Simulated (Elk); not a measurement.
HfS2: strain and displacement

```xyz
3
Lattice="3.6397 0.0000 0.0000 -1.8198 3.1520 0.0000 0.0000 0.0000 6.0556" Properties=species:S:1:pos:R:3 pbc="T T T"
Hf    0.0000    0.0000    0.0000
S     1.8198    1.0507    4.6262
S     0.0000    2.1014    1.4294
```

Atom numbers follow the list: Hf1, S2, S3.

Structure from Materials Project entry mp-985829 (possibly hypothetical), not relaxed further.

No spin–orbit coupling, which matters for the heavy atoms here.

All numbers below come from Elk 11.2.3 with local patches, DFT, PBE, all-electron APW+lo, Dirac cores, scalar-relativistic bands.

Numerical set-up: a Γ-centred 9×9×5 k mesh, Fermi–Dirac smearing of 0.0272 eV, R·Kmax = 8 on the mean sphere radius, lmax = 10, no spin polarisation; local orbitals for empty d or f shells were added to the species files; no run of a second program bears this one out, and levels, gaps and moments can depend on Elk's basis and start.

x, y and z are the Cartesian axes of the cell as listed; fractional coordinates follow a strain, and an engineering shear is twice the off-diagonal strain component.

Vzz stands for the principal value of largest size of the field-gradient tensor, whatever its axis.

No spin–orbit coupling: at heavy atoms the gradients can be off by tens of per cent for that reason.

Problem. One change gave: Vzz in 10²¹ V/m²: Hf1 -2.16 → -7.36 (η = 0.42), S2 -0.57 → -1.54 (η = 0.34); gap on the k mesh 1.20 → 1.04 eV. Which change was it?
A. equal xy, yz and zx engineering shear strains of +3 %
B. equal xy, yz and zx engineering shear strains of +2 %
C. equal xy, yz and zx engineering shear strains of -1 %
D. equal xy, yz and zx engineering shear strains of -2 %
E. equal xy, yz and zx engineering shear strains of -3 %

Solution. E. For equal xy, yz and zx engineering shear strains of -1 %: Vzz in 10²¹ V/m²: Hf1 -2.16 → -3.06 (η = 0.63), S2 -0.57 → -0.74 (η = 0.27); gap on the k mesh 1.20 → 1.17 eV. For equal xy, yz and zx engineering shear strains of +2 %: Vzz in 10²¹ V/m²: Hf1 -2.16 → 5.10 (η = 0.41), S2 -0.57 → -0.96 (η = 0.99); gap on the k mesh 1.20 → 1.11 eV. For equal xy, yz and zx engineering shear strains of -2 %: Vzz in 10²¹ V/m²: Hf1 -2.16 → -5.06 (η = 0.53), S2 -0.57 → -1.11 (η = 0.31); gap on the k mesh 1.20 → 1.11 eV. For equal xy, yz and zx engineering shear strains of +3 %: Vzz in 10²¹ V/m²: Hf1 -2.16 → 7.32 (η = 0.27), S2 -0.57 → 1.38 (η = 0.82); gap on the k mesh 1.20 → 1.05 eV.

Cost: 6 timed runs behind this (inputs of 3 atoms) needed 2.1 to 13 min of wall time each (median 13 min), on one thread of Arm Neoverse N1 or Intel Xeon Platinum 8488C (Sapphire Rapids). Launch command: `OMP_NUM_THREADS=1 elk`. The hosts were shared, so the times are rough.
